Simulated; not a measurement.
Level of theory: DFT PBEsol, scalar-relativistic, plane waves, PAW. All cells share a 420 eV cutoff and Γ-centred k meshes spaced at most 0.3 Å⁻¹ (0.19 for metals, 2π included).

All energies are static (0 K, no zero-point motion). Only the structures computed here compete, so a lower one can exist. For metals, differences of a few meV/atom aren't resolved. Weakly bound directions are ill-defined at this level, which has no dispersion term (S P3_121, S R-3m). No run is spin-polarised.

21 distinct structures were compared, and only named types are asked about.

Q: Which is lower for S, the grey arsenic (A7) or the trigonal selenium structure, and by how much?

A: The trigonal selenium structure, by 501 meV/atom. It takes 24.8 Å³/atom against 20.0.

Q: Which is lower for S, the trigonal selenium or the simple cubic structure, and by how much?

A: The trigonal selenium structure, by 369 meV/atom. It takes 24.8 Å³/atom against 16.4.

Q: Which is lower for S, the grey arsenic (A7) or the simple cubic structure, and by how much?

A: The simple cubic structure, by 132 meV/atom. It takes 16.4 Å³/atom against 20.0.

Cost: 21 of the runs behind this (PBEsol cell relaxation) took 11 s to 17 min of wall time each (median 36 s), on 1 to 2 threads of Arm Neoverse V1 (where recorded). Some hosts were shared, so the times are rough. The program was a development build.
